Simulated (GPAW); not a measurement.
# SiC (Moissanite 3C): band structure with PBE

**The experiment to reproduce.**

“Insight into the structural, elastic and electronic properties of a new orthorhombic 6O-SiC polytype”, 2020, pmc:7200658 quotes, for a bulk crystal of SiC: band gap 2.4 eV (indirect).

Crystal: SiC (Moissanite 3C).

```xyz
2
Lattice="0.0000 2.1790 2.1790 2.1790 0.0000 2.1790 2.1790 2.1790 0.0000" Properties=species:S:1:pos:R:3 pbc="T T T"
Si    0.0000    0.0000    0.0000
C     3.2685    3.2685    3.2685
```

```json
{
  "Program": "GPAW 26.7.0",
  "Task": "band structure",
  "Functional": "PBE",
  "Potentials or basis": "GPAW PAW data sets (gpaw-data 1.2.1)",
  "Cutoff": "800 eV",
  "Basis": "pw",
  "k mesh": "10 × 10 × 10",
  "Occupations": "fermi-dirac, width 0.05 eV",
  "Spin": "no spin polarisation",
  "Maxiter": "150",
  "Band path": "GXWKGLUWLK,UX",
  "Band points": "60"
}
```

The pressure is 4.5 GPa, the band gap on the k mesh is 1.35 eV, indirect (least direct gap 4.54 eV) and the band gap along the path is 1.35 eV, indirect (least direct gap 4.54 eV).

Levels at the corners of the path, in eV from the valence-band top:
| point | band 1 | band 2 | band 3 | band 4 | band 5 | band 6 | band 7 | band 8 |
| --- | --- | --- | --- | --- | --- | --- | --- | --- |
| Γ | -15.41 | 0.00 | 0.00 | 0.00 | 6.26 | 7.30 | 7.30 | 7.30 |
| X | -10.40 | -7.80 | -3.19 | -3.19 | 1.35 | 4.31 | 14.03 | 14.03 |
| W | -10.16 | -7.02 | -5.00 | -4.70 | 5.21 | 9.44 | 9.46 | 9.77 |
| K | -10.40 | -7.28 | -5.55 | -2.60 | 3.10 | 7.77 | 11.85 | 12.46 |
| Γ | -15.41 | 0.00 | 0.00 | 0.00 | 6.26 | 7.30 | 7.30 | 7.30 |
| L | -11.85 | -8.55 | -1.05 | -1.05 | 5.43 | 7.22 | 7.22 | 10.08 |
| U | -10.40 | -7.28 | -5.55 | -2.60 | 3.10 | 7.77 | 11.85 | 12.46 |
| W | -10.16 | -7.02 | -5.00 | -4.70 | 5.21 | 9.44 | 9.46 | 9.77 |
| L | -11.85 | -8.55 | -1.05 | -1.05 | 5.43 | 7.22 | 7.22 | 10.08 |
| K | -10.40 | -7.28 | -5.55 | -2.60 | 3.10 | 7.77 | 11.85 | 12.46 |
| U | -10.40 | -7.28 | -5.55 | -2.60 | 3.10 | 7.77 | 11.85 | 12.46 |
| X | -10.40 | -7.80 | -3.19 | -3.19 | 1.35 | 4.31 | 14.03 | 14.03 |

It took 26 s on 1 thread of Arm Neoverse V1 (shared host), peak memory 0.19 GiB.

A measured gap of SiC is 2.4 eV (indirect; quoted in “Insight into the structural, elastic and electronic properties of a new orthorhombic 6O-SiC polytype”, 2020, pmc:7200658); the calculated 1.35 eV misses it by -1.05 eV. The value is that of PBE, without temperature or zero-point motion. Semilocal functionals fall short of measured gaps as a rule.
